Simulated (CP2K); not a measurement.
Crystal: Cu2Se.

```xyz
3
Lattice="4.1026 0.0000 0.0000 2.0513 3.5530 0.0000 2.0513 1.1843 3.3498" Properties=species:S:1:pos:R:3 pbc="T T T"
Se    0.0000    0.0000    0.0000
Cu    2.0513    1.1843    0.8374
Cu    6.1540    3.5530    2.5123
```

The cell comes from a database or a generator and needn't be the stable form of this composition.

Base run:

| Property | Result |
| --- | --- |
| Program | CP2K 2026.2 |
| Functional | PBEsol |
| Potentials or basis | GTH_POTENTIALS Se GTH-PBE-q6, Cu GTH-PBE-q11; DZVP-MOLOPT-SR-GTH basis |
| Density cutoff | 6123 eV |
| k mesh | 6 × 6 × 6 |
| Occupations | fermi-dirac, width 0.05 eV |
| Spin | no spin polarisation |
| Hubbard terms | Cu d U = 6.0 eV |

Its results: band gap on the k mesh 0.35 eV, direct.

Problem. The run is repeated on the same cell with these changes: hubbard terms from Cu d U = 6.0 eV to Cu d U = 2.0 eV. What comes out?

Solution. Band gap on the k mesh none (metal or under the smearing width).

Caveats: the U term came out negative, which shows unphysical Mulliken occupations; this program's U acts on Mulliken populations of all basis functions of the shell, so it isn't the U of plane-wave codes; energies scatter by some meV and the pressure isn't listed; the basis of atomic orbitals isn't converged, which shifts pressures, moduli and gaps; the run has no spin polarisation (some runs); U without spin polarisation on a metal has little footing (some runs).

Two timed runs behind this (PBEsol+U single point; inputs of 3 atoms) took 1.9 min of wall time each, on one thread of Intel Xeon Platinum 8259CL (Skylake/Cascade Lake). Launch command: `OMP_NUM_THREADS=1 cp2k.psmp -i cu2se_scf.inp -o cu2se_scf.out`. The hosts were shared with other jobs, which can slow a run.
